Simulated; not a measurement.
Crystal: SiC (Moissanite).

```
Si C
1.0
     3.07600    0.00000    0.00000
    -1.53800    2.66389    0.00000
     0.00000    0.00000    5.04800
Si C
2 2
Cartesian
  1.5380 0.8880 2.5240
  0.0000 1.7759 0.0000
  1.5380 0.8880 4.4675
  0.0000 1.7759 1.9435
```

Base run:

| Item | Value |
| --- | --- |
| Program | unnamed code |
| Functional | PBEsol |
| Potentials or basis | all-electron LAPW, scalar-relativistic |
| Cutoff | 325 eV (chosen from the basis error) |
| Basis error allowed | 0.002 eV/atom |
| k mesh | 10 × 10 × 5 |
| Occupations | fermi-dirac, width 0.05 eV |
| Spin | no spin polarisation |

Its results: band gap on the k mesh 2.33 eV, indirect (least direct gap 3.96 eV); pressure 0.2 GPa; largest force 0.746 eV/Å.

Question: After a change of settings the same cell gave: band gap on the k mesh 2.48 eV, indirect (least direct gap 4.08 eV); pressure 3.7 GPa; largest force 0.752 eV/Å. Which change was it?
A. functional from PBEsol to r2SCAN
B. functional from PBEsol to PBE
C. functional from PBEsol to LDA
D. potentials or basis from all-electron LAPW, scalar-relativistic to all-electron LAPW, non-relativistic

Answer: B.

PBE binds less tightly than PBEsol, so the same cell stands under more pressure.

Caveats: the mesh misses the band edges, which the band path finds closer together.

The runs don't all hold the same shells in valence.

Wall time of the runs with 4 atoms in the input: PBE band structure, 14 s; LDA band structure, 14 s; r2SCAN band structure, 16 s; PBEsol band structure (3 runs), 14 to 21 s each. They ran on 2 threads of Arm Neoverse V1 or Intel Xeon Platinum 8375C (Ice Lake). This isn't a like-for-like benchmark. The hosts were shared, and the program was a development build.
